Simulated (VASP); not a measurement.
Wanted: the native input for a VASP 6.6.1 run.

```
Task                   : relaxation of cell and atoms
Functional             : PBE
Dispersion             : D3(BJ)
Potentials or basis    : VASP PAW PBE potentials, release 64 (Ga_d, Sc_sv)
Cutoff                 : 600 eV
k mesh                 : 7 × 7 × 7
Occupations            : fermi-dirac, width 0.05 eV
Spin                   : no spin polarisation
Further INCAR settings : ALGO = Normal; EDIFF = 1e-07; IBRION = 2; EDIFFG = -0.005; NSW = 60; ISIF = 3
```

The structure of ScGa3 lies in POSCAR:

```
ScGa3
1.0
    4.0950000000      0.0000000000      0.0000000000
    0.0000000000      4.0950000000      0.0000000000
    0.0000000000      0.0000000000      4.0950000000
Ga Sc
3 1
Direct
    0.5000000000      0.5000000000      0.0000000000
    0.5000000000      0.0000000000      0.5000000000
    0.0000000000      0.5000000000      0.5000000000
    0.0000000000      0.0000000000      0.0000000000
```

The input as run:

INCAR

```
ALGO = Normal
EDIFF = 1E-7
EDIFFG = -0.005
ENCUT = 600
GGA = PE
IBRION = 2
ISIF = 3
ISMEAR = -1
IVDW = 12
LASPH = T
LCHARG = F
LREAL = F
LWAVE = F
NELM = 60
NSW = 60
PREC = Accurate
SIGMA = 0.05
```

KPOINTS

```
k-points
0
Gamma
  7 7 7
```

Potentials or basis: VASP PAW PBE potentials, release 64 (Ga_d, Sc_sv).

Command:

```bash
$ cat potpaw_PBE.64/Ga_d/POTCAR potpaw_PBE.64/Sc_sv/POTCAR > POTCAR
$ mpirun -np 1 vasp_std > vasp.out
```

It gave:

```json
{
 "Relaxed volume": "16.64 Å³/atom",
 "Relaxed cell": "a = 4.052 Å, b = 4.052 Å, c = 4.052 Å, α = 90.00°, β = 90.00°, γ = 90.00°",
 "Space group after relaxing (to 0.05 Å)": "Pm-3m (No. 221)",
 "Energy gained by relaxing": "3.7 meV/atom",
 "Ionic steps": "3",
 "Pressure after relaxing": "0.0 GPa",
 "Band gap on the k mesh": "none (metal or under the smearing width)",
 "Dispersion energy per atom": "-0.399 eV"
}
```

Caveat: pairwise dispersion overbinds metals, which lowers pressure and volume.

It took 96 s on 1 thread of Intel(R) Xeon(R) Platinum 8488C (Sapphire Rapids) (shared host), peak memory 0.24 GiB.
